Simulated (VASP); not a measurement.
Write the native input for VASP 6.6.1 that does the following.

```
Task                   : band structure
Functional             : PBE
Potentials or basis    : VASP PAW PBE potentials, release 64 (Ru_pv, V_sv)
Cutoff                 : 520 eV
k mesh                 : 7 × 7 × 7
Occupations            : fermi-dirac, width 0.05 eV
Spin                   : collinear spin, ferromagnetic start
Starting moments       : [1.0, 2.0] μB
Further INCAR settings : ALGO = Normal; EDIFF = 1e-07; NBANDS = 24
```

The system is VRu.

```
Ru V
1.0
     2.99000    0.00000    0.00000
     0.00000    2.99000    0.00000
     0.00000    0.00000    2.99000
Ru V
1 1
Direct
  0.00000 0.00000 0.00000
  0.50000 0.50000 0.50000
```

These files were run (other wordings do the same):

POSCAR

```
VRu
1.0
    2.9900000000      0.0000000000      0.0000000000
    0.0000000000      2.9900000000      0.0000000000
    0.0000000000      0.0000000000      2.9900000000
Ru V
1 1
Direct
    0.0000000000      0.0000000000      0.0000000000
    0.5000000000      0.5000000000      0.5000000000
```

INCAR.step1

```
SYSTEM = VRu
PREC = Accurate
ENCUT = 520
EDIFF = 1E-7
ISMEAR = -1
SIGMA = 0.05
LREAL = .False.
LASPH = .True.
NELM = 120
ALGO = Normal
ISIF = 2
LWAVE = .False.
LCHARG = .True.
ISPIN = 2
MAGMOM = 1 2
LORBIT = 11
LMAXMIX = 4
GGA = PE
NBANDS = 24
```

KPOINTS.step1

```
Automatic mesh
0
Gamma
  7 7 7
  0 0 0
```

INCAR.step2

```
SYSTEM = VRu
PREC = Accurate
ENCUT = 520
EDIFF = 1E-7
ISMEAR = 0
SIGMA = 0.05
LREAL = .False.
LASPH = .True.
NELM = 120
ALGO = Normal
ISIF = 2
LWAVE = .False.
LCHARG = .False.
ISPIN = 2
MAGMOM = 1 2
LORBIT = 11
LMAXMIX = 4
GGA = PE
NBANDS = 24
ICHARG = 11
```

KPOINTS.step2

```
path GXMGRX,MR
15
line-mode
reciprocal
 0.0000000000  0.0000000000  0.0000000000  G
 0.0000000000  0.5000000000  0.0000000000  X

 0.0000000000  0.5000000000  0.0000000000  X
 0.5000000000  0.5000000000  0.0000000000  M

 0.5000000000  0.5000000000  0.0000000000  M
 0.0000000000  0.0000000000  0.0000000000  G

 0.0000000000  0.0000000000  0.0000000000  G
 0.5000000000  0.5000000000  0.5000000000  R

 0.5000000000  0.5000000000  0.5000000000  R
 0.0000000000  0.5000000000  0.0000000000  X

 0.5000000000  0.5000000000  0.0000000000  M
 0.5000000000  0.5000000000  0.5000000000  R
```

Potentials or basis: VASP PAW PBE potentials, release 64 (Ru_pv, V_sv).

Command:

```console
$ cat potpaw_PBE.64/Ru_pv/POTCAR potpaw_PBE.64/V_sv/POTCAR > POTCAR
$ cp INCAR.step1 INCAR
$ cp KPOINTS.step1 KPOINTS
$ mpirun -np 1 vasp_std > vasp.out
$ cp INCAR.step2 INCAR
$ cp KPOINTS.step2 KPOINTS
$ mpirun -np 1 vasp_std > vasp.out
```

It gave:

- Band gap along the path: none (metal or under the smearing width)
- Net moment: 0.00 μB per cell

Caveat: the log is that of the step along the path at fixed density, whose energy, stress, charges and moments have no meaning.

It took 29 s on 1 thread of Intel(R) Xeon(R) 6975P-C (Granite Rapids), with other jobs on the host, peak memory 0.21 GiB.
